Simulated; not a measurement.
**Levels of theory for PbClF (P4/nmm)**

All numbers come from a PAW code. The values are computed, non-magnetic, and not measurements.

PbClF (P4/nmm) from a database of computed structures, relaxed with r2SCAN+rVV10. Space group P4/nmm (No. 129), tetragonal; a = 4.087 Å, c = 7.188 Å in the conventional setting, 20.01 Å³ an atom. Around Pb lie 4 F at 2.52 Å and 5 Cl at 3.07–3.19 Å; around Cl lie 5 Pb at 3.07–3.19 Å and 4 F at 3.25 Å; around F lie 4 Pb at 2.52 Å and 4 Cl at 3.25 Å.

On this one geometry the levels give:
```json
{"level": "LDA", "k mesh": "6×6×4", "gap (eV)": "3.20", "kind": "direct", "edges": "Z", "least direct gap (eV)": "3.20"}
{"level": "PBE+SOC", "k mesh": "6×6×4", "gap (eV)": "3.14", "kind": "indirect", "edges": "Z–R (0.82) → Z", "least direct gap (eV)": "3.16"}
{"level": "r2SCAN", "k mesh": "6×6×4", "gap (eV)": "3.91", "kind": "indirect", "edges": "Z–R (0.82) → Z", "least direct gap (eV)": "3.93"}
{"level": "HSE06", "k mesh": "4×4×2", "gap (eV)": "4.52", "kind": "indirect", "edges": "Z–R (0.82) → Z", "least direct gap (eV)": "4.59"}
{"level": "DDH-PBE0", "k mesh": "4×4×2", "gap (eV)": "4.97", "kind": "indirect", "edges": "Z–R (0.82) → Z", "least direct gap (eV)": "5.04"}
{"level": "PBE0", "k mesh": "4×4×2", "gap (eV)": "5.22", "kind": "indirect", "edges": "Z–R (0.82) → Z", "least direct gap (eV)": "5.30"}
{"level": "r2SCAN0", "k mesh": "4×4×2", "gap (eV)": "5.52", "kind": "indirect", "edges": "Z–R (0.82) → Z", "least direct gap (eV)": "5.60"}
```
Wave cutoffs: 420 eV, 500 eV (r2SCAN, r2SCAN0).
Points off the special ones are mesh points or PBE's searched band edges, reused at the other levels. PBE's own run along the path (3.47 eV) came before the search for the edges and missed one, so it isn't listed.

The HSE06 gap is indirect, 4.52 eV (Z–R (0.82 of the way from Z) to Z), below the direct gap of 4.59 eV at Z.

Direct and least gap lie within 0.04 eV at some levels, so the kind of gap isn't settled.

r2SCAN (ground state on 6×6×4): ε∞: 4.51 along x and y, 4.00 along z. Born charges, averaged over directions: Pb +3.61, Cl -1.76, F -1.85 e. PBE (ground state on 6×6×4): The clamped-ion dielectric constant comes out as 4.83 along x and y, 4.26 along z. Born charges, averaged over directions: Pb +3.61, Cl -1.77, F -1.84 e.

Only the levels marked +SOC include spin-orbit coupling.

The meshes of the hybrids are coarse, so their gaps aren't converged to the digits shown.

Run times: 12 timed runs behind this (inputs of 6 atoms) took 3.5 s to 1.9 min of wall time each (median 28 s), on 2 threads of AMD EPYC 7R13 (Zen 3), plus one NVIDIA H100 GPU for 5 of the runs. For example: LDA single point, 3.5 s on 2 threads; PBE band structure, 5.8 s on 2 threads; r2SCAN single point, 7.5 s on 2 threads; r2SCAN0 single point, 29 s on one NVIDIA H100 GPU, with 2 threads; PBE0 single point, 39 s on one NVIDIA H100 GPU, with 2 threads; r2SCAN+rVV10 relaxation, 53 s on 2 threads. Launch command of the longest: `dft run input.yaml --threads 2 --pin off --max-ram 29491MiB --backend cpu --events-out ev --progress --plain --runs-dir out`. The times give a sense of scale, and aren't a controlled comparison. The hosts were shared, and the program was a development build.
